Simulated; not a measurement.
Crystal: LuAs.

```xyz
2
Lattice="0.0000 2.8382 2.8382 2.8382 0.0000 2.8382 2.8382 2.8382 0.0000" Properties=species:S:1:pos:R:3 pbc="T T T"
Lu    2.8382    2.8382    2.8382
As    0.0000    0.0000    0.0000
```

The cell is a database's computed one.

| Quantity | Value |
| --- | --- |
| Program | unnamed code |
| Task | relaxation of cell and atoms |
| Functional | PBEsol |
| Dispersion | D4 |
| Potentials or basis | built-in PAW |
| Cutoff | 420 eV (not typed: the program's choice for these potentials) |
| k mesh | 8 × 8 × 8 |
| Occupations | fermi-dirac, width 0.05 eV |
| Spin | no spin polarisation |

At the start: volume 22.86 Å³/atom.

Question: Where does the relaxation end?

Answer: It ends after 4 steps and the volume is 21.72 Å³/atom (-5.0 %); space group Fm-3m (No. 225, to 0.05 Å).

The path:
| step | energy change (eV) | largest force (eV/Å) | volume (Å³) |
| --- | --- | --- | --- |
| 1 | 0.0000 | 0.0000 | 45.73 |
| 2 | -0.0306 | 0.0000 | 43.64 |
| 3 | -0.0308 | 0.0000 | 43.45 |
| 4 | -0.0303 | 0.0000 | 43.45 |

Final structure:
```xyz
2
Lattice="0.0000 2.7903 2.7903 2.7903 0.0000 2.7903 2.7903 2.7903 0.0000" Properties=species:S:1:pos:R:3 pbc="T T T"
Lu    2.7903    2.7903    2.7903
As    0.0000    0.0000    0.0000
```

Caveat: the plane-wave basis is chosen anew once the cell has moved, so the energies of steps on either side of that aren't comparable; pairwise dispersion overbinds metals, which lowers pressure and volume; the PAW data sets come from PBE, with cores solved anew for the run's functional, which leaves a small shift of forces and pressure.

The PBEsol+D4 cell relaxation behind this (2 atoms in its input) took 7 s of wall time on 2 threads of Arm Neoverse V2, with a peak memory of 0.35 GiB. Command: `dft run input.yaml --threads 2 --pin off --max-ram 5632MiB --backend cpu --events-out ev --progress --plain --runs-dir out`. The host was shared, so the time is rough. The program was a development build.
